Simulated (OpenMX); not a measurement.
# Ir (Fm-3m) in OpenMX: a series of runs

Runs on Ir. Level: PBE. Tasks: single point.

All numbers are computed with OpenMX 3.8.5; they aren't measurements. Logs are shortened: lines on timing, memory, paths and dates and some standing lists are left out, and cuts for length are marked.

### Step 1. Starting point

It takes space group Fm-3m (No. 225, cubic). The conventional cell has a = 3.831 Å, b = 3.831 Å, c = 3.831 Å, α = 90.00°, β = 90.00°, γ = 90.00°. Ir (site symmetry m-3m) has 12 Ir at 2.71 Å as nearest neighbours.

### Step 2. Single point, PBE

The input, Ir.dat:

```
System.CurrrentDirectory             ./
System.Name                          Ir
DATA.PATH                            ./DFT_DATA13
level.of.stdout                      1
level.of.fileout                     0
Species.Number                       1
<Definition.of.Atomic.Species
  Ir  Ir7.0-s3p2d2f1         Ir_PBE13
Definition.of.Atomic.Species>

Atoms.Number                         1
Atoms.SpeciesAndCoordinates.Unit     FRAC
<Atoms.SpeciesAndCoordinates
    1  Ir    0.0000000000    0.0000000000    0.0000000000   7.500  7.500
Atoms.SpeciesAndCoordinates>

Atoms.UnitVectors.Unit               Ang
<Atoms.UnitVectors
     0.0000000000    1.9156000000    1.9156000000
     1.9156000000    0.0000000000    1.9156000000
     1.9156000000    1.9156000000    0.0000000000
Atoms.UnitVectors>

scf.XcType                           GGA-PBE
scf.SpinPolarization                 off
scf.ElectronicTemperature            580.226
scf.energycutoff                     400.0
scf.maxIter                          100
scf.EigenvalueSolver                 band
scf.Kgrid                            9 9 9
scf.Mixing.Type                      rmm-diisk
scf.Init.Mixing.Weight               0.05
scf.Min.Mixing.Weight                0.001
scf.Max.Mixing.Weight                0.3
scf.Mixing.History                   25
scf.Mixing.StartPulay                8
scf.criterion                        1.0e-8
scf.stress.tensor                    on
MD.Type                              nomd
```

Potentials or basis: OpenMX 2013 PBE set, Ir7.0-s3p2d2f1, grid cutoff 400 Ry.

On the command line:

```console
> openmx Ir.dat -nt 1 > Ir.std
```

Ir.out:

```text
Required cutoff energy (Ryd) for 3D-grids = 400.0000
      Used cutoff energy (Ryd) for 3D-grids = 411.7951, 411.7951, 411.7951
  Num. of grids of a-, b-, and c-axes = 27, 27, 27

  Num.Grid1.    27
  Num.Grid2.    27
  Num.Grid3.    27

  Cell_Volume =     94.872640509197 (Bohr^3)
  GridVol     =      0.004820029493 (Bohr^3)
  Cell vectors (bohr) of the grid cell (gtv)
    gtv_a =  0.000000000000,  0.134072559397,  0.134072559397
    gtv_b =  0.134072559397,  0.000000000000,  0.134072559397
    gtv_c =  0.134072559397,  0.134072559397,  0.000000000000
    |gtv_a| =  0.189607231841
    |gtv_b| =  0.189607231841
    |gtv_c| =  0.189607231841

***********************************************************

***********************************************************
                  SCF history at MD= 1
***********************************************************

   SCF=   1  NormRD=  1.000000000000  Uele= -15.371364544758
   SCF=   2  NormRD=  0.441531836465  Uele= -15.390274079299
   SCF=   3  NormRD=  0.405399235734  Uele= -15.410652422516
   SCF=   4  NormRD=  0.249705955508  Uele= -15.498847957914
   SCF=   5  NormRD=  0.161297670761  Uele= -15.542560825224
   SCF=   6  NormRD=  0.107536855154  Uele= -15.564405438134
   SCF=   7  NormRD=  0.073018989876  Uele= -15.575478794804
   SCF=   8  NormRD=  0.050071582916  Uele= -15.581205218570
   SCF=   9  NormRD=  0.001458336434  Uele= -15.587762038272
   SCF=  10  NormRD=  0.000135310377  Uele= -15.588338516469
   SCF=  11  NormRD=  0.000003473337  Uele= -15.588330187922
   SCF=  12  NormRD=  0.000001014711  Uele= -15.588330440732
   SCF=  13  NormRD=  0.000000090862  Uele= -15.588330299136
   SCF=  14  NormRD=  0.000000001574  Uele= -15.588330247048
   SCF=  15  NormRD=  0.000000000098  Uele= -15.588330246197

***********************************************************
        Total energy (Hartree) at MD = 1
***********************************************************

  Uele.        -15.588330246197

  Ukin.         29.474200913735
  UH0.       -1562.667470275855
  UH1.           0.002748668207
  Una.         -20.286684350719
  Unl.         -12.100400937177
  Uxc0.         -7.156586794368
  Uxc1.         -7.156586794368
  Ucore.      1499.601171262372
  Uhub.          0.000000000000
  Ucs.           0.000000000000
  Uzs.           0.000000000000
  Uzo.           0.000000000000
  Uef.           0.000000000000
  UvdW           0.000000000000
  Utot.        -80.289608308173

  Note:
[... 19 lines left out ...]
  (see also PRB 72, 045121(2005) for the energy contributions)

  Chemical potential (Hartree)      -0.217101840849

***********************************************************
           Eigenvalues (Hartree) of SCF KS-eq.
***********************************************************

   Chemical Potential (Hatree) =  -0.21710184084856
   Number of States            =  15.00000000000003
   Eigenvalues
              Up-spin           Down-spin

   kloop=0
   k1=  -0.44444 k2=  -0.44445 k3=  -0.44444

    1   -2.06124270385950  -2.06124270385950
    2   -2.03557883818887  -2.03557883818887
    3   -2.03557880301083  -2.03557880301083
    4   -0.51474104176624  -0.51474104176624
    5   -0.35997066379084  -0.35997066379084
    6   -0.35997058979830  -0.35997058979830
    7   -0.26256668076697  -0.26256668076697
    8   -0.18536739928527  -0.18536739928527
    9   -0.18536685824798  -0.18536685824798
   10    0.08336052287384   0.08336052287384
   11    0.28399993710606   0.28399993710606
   12    0.53481459340143   0.53481459340143
   13    0.53481577614238   0.53481577614238
   14    1.02777804870931   1.02777804870931
   15    1.21706456584629   1.21706456584629
   [... 11 higher levels ...]

   kloop=1
   k1=  -0.44444 k2=  -0.44445 k3=  -0.33333

    1   -2.05845053762109  -2.05845053762109
    2   -2.03698122880794  -2.03698122880794
    3   -2.03625685072195  -2.03625685072195
    4   -0.49882240794858  -0.49882240794858
    5   -0.37384042634620  -0.37384042634620
    6   -0.34185222677029  -0.34185222677029
    7   -0.32963161656686  -0.32963161656686
    8   -0.18081621302862  -0.18081621302862
    9   -0.16111092385854  -0.16111092385854
   10    0.11600134468154   0.11600134468154
   11    0.33277786327855   0.33277786327855
   12    0.51019746250765   0.51019746250765
   13    0.55411339520019   0.55411339520019
   14    1.02669147609969   1.02669147609969
   15    1.03631653074029   1.03631653074029
   [... 11 higher levels ...]

   [... 362 further k-points ...]

   kloop=364
   k1=   0.00000 k2=  -0.00000 k3=   0.00000

    1   -2.03087216263481  -2.03087216263481
    2   -2.03082171869112  -2.03082171869112
    3   -2.03082169591680  -2.03082169591680
    4   -0.62372950565519  -0.62372950565519
    5   -0.35700258765749  -0.35700258765749
    6   -0.35652865880993  -0.35652865880993
    7   -0.35652859885580  -0.35652859885580
    8   -0.25627205385942  -0.25627205385942
    9   -0.25627201126358  -0.25627201126358
   10    0.28794520249818   0.28794520249818
   11    0.52871928801559   0.52871928801559
   12    0.52944577313541   0.52944577313541
   13    0.52944585172272   0.52944585172272
   14    1.00260943897115   1.00260943897115
   15    1.45295287249950   1.45295287249950
   [... 11 higher levels ...]

***********************************************************
                   Mulliken populations
***********************************************************

  Total spin moment (muB)   0.000000000

                    Up spin      Down spin     Sum           Diff
      1   Ir      7.500000000  7.500000000  15.000000000   0.000000000

 Sum of MulP: up   =     7.50000 down          =     7.50000
              total=    15.00000 ideal(neutral)=    15.00000

  Decomposed Mulliken populations

    1   Ir          Up spin      Down spin     Sum           Diff
            multiple
  s           0    0.226581304  0.226581304   0.453162608   0.000000000
   sum over m      0.226581304  0.226581304   0.453162608   0.000000000
  s           1    0.006909594  0.006909594   0.013819187   0.000000000
   sum over m      0.006909594  0.006909594   0.013819187   0.000000000
  s           2   -0.000269883 -0.000269883  -0.000539766   0.000000000
   sum over m     -0.000269883 -0.000269883  -0.000539766   0.000000000
   sum over m+mul  0.233221014  0.233221014   0.466442029   0.000000000
  px          0    0.994131410  0.994131410   1.988262819   0.000000000
  py          0    0.994131404  0.994131404   1.988262808   0.000000000
  pz          0    0.994131424  0.994131424   1.988262847   0.000000000
   sum over m      2.982394237  2.982394237   5.964788475   0.000000000
  px          1    0.145342742  0.145342742   0.290685484   0.000000000
  py          1    0.145342224  0.145342224   0.290684448   0.000000000
  pz          1    0.145342351  0.145342351   0.290684702   0.000000000
   sum over m      0.436027317  0.436027317   0.872054634   0.000000000
   sum over m+mul  3.418421554  3.418421554   6.836843109   0.000000000
  d3z^2-r^2   0    0.768001515  0.768001515   1.536003031   0.000000000
  dx^2-y^2    0    0.768002718  0.768002718   1.536005435   0.000000000
  dxy         0    0.708028806  0.708028806   1.416057611   0.000000000
  dxz         0    0.708029274  0.708029274   1.416058547   0.000000000
  dyz         0    0.708029906  0.708029906   1.416059813   0.000000000
   sum over m      3.660092218  3.660092218   7.320184437   0.000000000
  d3z^2-r^2   1    0.011749300  0.011749300   0.023498600   0.000000000
  dx^2-y^2    1    0.011749154  0.011749154   0.023498307   0.000000000
  dxy         1    0.007762744  0.007762744   0.015525489   0.000000000
  dxz         1    0.007762758  0.007762758   0.015525516   0.000000000
  dyz         1    0.007762743  0.007762743   0.015525486   0.000000000
   sum over m      0.046786699  0.046786699   0.093573398   0.000000000
   sum over m+mul  3.706878917  3.706878917   7.413757835   0.000000000
  f5z^2-3r^2  0    0.021621228  0.021621228   0.043242457   0.000000000
  f5xz^2-xr^2 0    0.018274265  0.018274265   0.036548530   0.000000000
  f5yz^2-yr^2 0    0.018274266  0.018274266   0.036548532   0.000000000
  fzx^2-zy^2  0    0.016266088  0.016266088   0.032532176   0.000000000
  fxyz        0    0.027816544  0.027816544   0.055633089   0.000000000
  fx^3-3*xy^2 0    0.019613080  0.019613080   0.039226160   0.000000000
  f3yx^2-y^3  0    0.019613042  0.019613042   0.039226085   0.000000000
   sum over m      0.141478514  0.141478514   0.282957028   0.000000000
   sum over m+mul  0.141478514  0.141478514   0.282957028   0.000000000

***********************************************************
       xyz-coordinates (Ang) and forces (Hartree/Bohr)
***********************************************************

<coordinates.forces
  1
    1    Ir     0.00000   0.00000   0.00000  -0.000000000001  0.000000000000 -0.000000000000
coordinates.forces>

***********************************************************
       Fractional coordinates of the final structure
***********************************************************

     1     Ir     0.00000000000000   0.00000000000000   0.00000000000000
```

Ir.std:

```text
*******************************************************
 Welcome to OpenMX   Ver. 3.8.5
 Copyright (C), 2002-2014, T. Ozaki
 OpenMX comes with ABSOLUTELY NO WARRANTY.
 This is free software, and you are welcome to
 redistribute it under the constitution of the GNU-GPL.
*******************************************************
[... 203 lines left out ...]
  Uzs   =       0.000000000000
  Uzo   =       0.000000000000
  Uef   =       0.000000000000
  UvdW  =       0.000000000000
  Utot  =     -80.289608308173

*******************************************************
             MD or geometry opt. at MD = 1
*******************************************************

outputting data on grids to files...

The calculation was normally finished.
```

Run time: 80 s. Hardware: 1 thread of Arm Neoverse V2, shared host; peak memory 0.62 GiB.

Results:

```
Free energy            : -2184.7955 eV
Pressure               : 14.2 GPa
Band gap on the k mesh : none (metal or under the smearing width)
```

Caveat: the basis of atomic orbitals isn't converged, which shifts pressures, moduli and gaps. Spin-orbit coupling is left out, which matters for the levels of Ir.

### Step 3. Single point, PBE

This run uses another cell than the first one, of 14.62 Å³/atom, 1.040 times its volume.

Ir.dat: that of step 2 with these lines changed.

```diff
@@ -18,5 +18,5 @@
 <Atoms.UnitVectors
-     0.0000000000    1.9156000000    1.9156000000
-     1.9156000000    0.0000000000    1.9156000000
-     1.9156000000    1.9156000000    0.0000000000
+     0.0000000000    1.9408081540    1.9408081540
+     1.9408081540    0.0000000000    1.9408081540
+     1.9408081540    1.9408081540    0.0000000000
 Atoms.UnitVectors>
```

Potentials or basis: OpenMX 2013 PBE set, Ir7.0-s3p2d2f1, grid cutoff 400 Ry.

On the command line:

```console
> openmx Ir.dat -nt 1 > Ir.std
```

Wall time 78 s (1 thread of Arm Neoverse V2, shared host); peak memory 0.6 GiB.

The run converged. Its results:

```yaml
Free_energy: -2184.8167 eV
Pressure: -1.6 GPa
Band_gap_on_the_k_mesh: none (metal or under the smearing width)
```

Levels at points of the mesh, in eV from the Fermi level:
```
           k point  band 3  band 4  band 5  band 6  band 7  band 8  band 9  band 10  band 11  band 12
(0.00, 0.00, 0.00)  -49.29  -10.64   -3.58   -3.57   -3.57   -1.01   -1.01    13.86    20.11    20.13
```

Caveat: the basis of atomic orbitals isn't converged, which shifts pressures, moduli and gaps. The run has no spin-orbit coupling, so splittings on Ir are missing.

### Step 4. Single point, PBE

This run uses another cell than the first one, of 15.18 Å³/atom, 1.080 times its volume.

Ir.dat: that of step 3 with these lines changed.

```diff
@@ -18,5 +18,5 @@
 <Atoms.UnitVectors
-     0.0000000000    1.9408081540    1.9408081540
-     1.9408081540    0.0000000000    1.9408081540
-     1.9408081540    1.9408081540    0.0000000000
+     0.0000000000    1.9653779541    1.9653779541
+     1.9653779541    0.0000000000    1.9653779541
+     1.9653779541    1.9653779541    0.0000000000
 Atoms.UnitVectors>
```

On the command line:

```console
> openmx Ir.dat -nt 1 > Ir.std
```

Run time: 76 s. Hardware: 1 thread of Arm Neoverse V2, shared host; peak memory 0.59 GiB.

Results (log left out):

- Free energy: -2184.7906 eV
- Pressure: -13.3 GPa
- Band gap on the k mesh: none (metal or under the smearing width)

Levels at points of the mesh, in eV from the Fermi level:
```tsv
k point	band 5	band 6	band 7	band 8	band 9	band 10
(0.00, 0.00, 0.00)	-3.38	-3.36	-3.36	-0.95	-0.95	13.96
```

Caveat: the basis of atomic orbitals isn't converged, which shifts pressures, moduli and gaps.

### Step 5. Overview

| cell | gap on the mesh (eV) | pressure (GPa) |
| --- | --- | --- |
| Fm-3m, 14.06 Å³/atom | none | 14.2 |
| Fm-3m, 14.62 Å³/atom | none | -1.6 |
| Fm-3m, 15.18 Å³/atom | none | -13.3 |

Alike in all rows: task single point; level PBE; potentials or basis OpenMX 2013 PBE set, Ir7.0-s3p2d2f1, grid cutoff 400 Ry; no spin polarisation; k mesh 9 × 9 × 9; smearing fermi-dirac 0.05 eV.

Caveats: the basis of atomic orbitals isn't converged, which shifts pressures, moduli and gaps.

Absolute energies hang on the potentials; compare differences alone.
